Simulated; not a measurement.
An input for the program (TaC):

The input input.yaml:

```yaml
crystal:
  lattice:
    - [0.0, 2.223, 2.223]
    - [2.223, 0.0, 2.223]
    - [2.223, 2.223, 0.0]
  atoms:
    - { symbol: Ta, position: [0.0, 0.0, 0.0] }
    - { symbol: C, position: [0.5, 0.5, 0.5] }
hamiltonian:
  xc: pbesol
  pseudopotentials: { kind: paw }
kpoints:
  mp_grid: { grid: [10, 10, 10] }
scf:
  occupations: { method: fermi_dirac, width: 0.05 }
output:
  eigenvalues: true
dielectric:
  method: response
```

Potentials or basis: built-in PAW.

Launch:

```console
$ dft run input.yaml --threads 2 --pin off --max-ram 5632MiB --backend cpu --events-out ev --progress --plain --runs-dir out
```

How does this run end?

The run stopped without a result. It printed:

Output:

```text
Error: inconsistent input (total_charge, dielectric): the neutral cell has an odd electron count (17.000), which no filling of whole bands holds here — the response to a homogeneous field is an insulator's; give the cell's own charge, if that leaves an even count, or lock an odd total moment (magnetization.spin_polarized: true, magnetization.spin_locking.lock_magnetization: hard, an odd magnetization.initial_magnetization), or remove dielectric
```

The run behind this (2 atoms in its input) lasted 0.1 s of wall time on 2 threads of Intel Xeon 6975P-C (Granite Rapids), with a peak memory of 0.094 GiB. The host was shared, and the program was a development build.
